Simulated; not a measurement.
# TiSi: equilibrium cell

Method: DFT r2SCAN, scalar-relativistic, plane waves, PAW. Each run relaxes cell and atoms to zero pressure from this start:

```yaml
crystal:
  lattice:
    - [3.79895, 0.00000, 0.00000]
    - [0.00000, 1.80670, 2.13948]
    - [0.00000, -1.80670, 2.13948]
  atoms:
    - { symbol: Ti, position: [0.00000, 0.04484, 0.04484] }
    - { symbol: Si, position: [0.50000, 0.55666, 0.55666] }
```

```json
{
 "plane-wave cutoff": "500 eV",
 "occupation rule": "Gaussian smearing, 0.1 eV",
 "spin treatment": "unpolarised"
}
```

Lengths are those of the cell as run.

| k-mesh | a (Å) | b (Å) | volume (Å³/atom) | gap on mesh (eV) |
| --- | --- | --- | --- | --- |
| 1×1×1 | 6.544 | 2.234 | 16.33 | 0.32 |
| 2×2×2 | 3.974 | 2.674 | 14.07 | metal |
| 4×4×4 | 3.694 | 2.818 | 14.48 | metal |
| 4×6×6 | 3.802 | 2.766 | 14.41 | metal |
| 6×6×6 | 3.784 | 2.783 | 14.48 | metal |
| 6×8×8 | 3.822 | 2.749 | 14.35 | metal |

Q: What does 12×16×16 give?

A: It gives:

```
  k-mesh a (Å) b (Å) volume (Å³/atom) gap on mesh (eV)
12×16×16  3.813  2.759             14.38             metal
```

Cost: 7 runs of about 7.3 core-minutes in all, on Arm Neoverse V1 (shared hosts).